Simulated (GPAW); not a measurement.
Crystal: GaP.

```xyz
4
Lattice="3.8417 0.0000 0.0000 -1.9209 3.3270 0.0000 0.0000 0.0000 6.3329" Properties=species:S:1:pos:R:3 pbc="T T T"
Ga    0.0000    2.2180    0.0003
Ga    1.9209    1.1090    3.1668
P     0.0000    2.2180    2.3682
P     1.9209    1.1090    5.5346
```

Measurements of this composition are mostly on another form, of space group No. 216.

Program: GPAW 26.7.0. Alike in all runs: potentials or basis GPAW PAW data sets (gpaw-data 1.2.1), pw; cell as given; cutoff (eV) 600; smearing fermi-dirac 0.05 eV. Hardware: 1 thread of Arm Neoverse V1, on a shared host.

Order these runs on this cell by their wall time, lowest first.
A. task band structure; level optPBE-vdW; spin SOC, no magnetisation; k mesh 6 × 6 × 3; band path GMKGALHA,LM,KH; band points 80; spin axis theta (degrees) 54.7; spin axis phi (degrees) 45
B. task single point; level PBE; spin off; k mesh 8 × 8 × 4
C. task band structure; level M06-L; spin SOC, no magnetisation; k mesh 6 × 6 × 3; band path GMKGALHA,LM,KH; band points 80; spin axis theta (degrees) 54.7; spin axis phi (degrees) 45

B (30 s), A (81 s), C (300 s).

Caveats: spin-orbit coupling was added after a scalar SCF, so levels and gaps hold it while energy, forces, pressure and moments don't (some runs); this program's spin-orbit splittings come out too wide for heavy elements (some runs).
